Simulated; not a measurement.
Runs of the program on Ta2Se. The structure is tetragonal, space group P4/nmm (No. 129). Conventional cell: a = 3.375 Å, b = 3.375 Å, c = 9.832 Å, α = 90.00°, β = 90.00°, γ = 90.00°. Around Ta (site symmetry 4mm) lie 9 Ta at 2.83 to 3.17 Å and 1 Se at 2.84 Å. Ta (site symmetry 4mm) has 4 Se at 2.67 Å and 4 Ta at 2.90 Å as nearest neighbours. Se (site symmetry 4mm) is surrounded by 5 Ta at 2.67 to 2.84 Å.

```tsv
level	gap on the mesh (eV)	pressure (GPa)	relaxed volume (Å³/atom)
r2SCAN+D3(BJ)-ATM	none	0.0	18.92
r2SCAN+D3(BJ)	none	0.0	(a)
r2SCAN+rVV10	none	0.0	(b)
r2SCAN+D4	none	0.0	19.07
r2SCAN	none	0.0	19.46
```

Alike in all rows: task relaxation of cell and atoms; potentials or basis built-in PAW; no spin polarisation; cell relaxed; k mesh 8 × 8 × 3; cutoff (eV) 500; smearing fermi-dirac 0.05 eV.

Problem. Estimate the missing entries.

Solution. (a) 18.68; (b) 18.87.

Caveats: the plane-wave basis is chosen anew once the cell has moved, so the energies of steps on either side of that aren't comparable; the PAW data sets come from PBE, with cores solved anew for the run's functional, which leaves a small shift of forces and pressure; pairwise dispersion overbinds metals, which lowers pressure and volume (some runs); the dispersion damping was fitted for another functional or another form of the correction (some runs).

A k mesh can miss the band edges, and the runs leave out spin-orbit coupling on Se, Ta.

A gap of «none» marks a metal or a gap under the smearing width.

Cost: 5 timed runs behind this (inputs of 6 atoms) needed 66 s to 1.8 min of wall time each (median 85 s), on 2 threads of Arm Neoverse V2. Of these: r2SCAN+D3(BJ) cell relaxation, 66 s; r2SCAN+D4 cell relaxation, 72 s; r2SCAN cell relaxation, 1.7 min. This isn't a like-for-like benchmark. The hosts were shared, so the times are rough. The program was a development build.
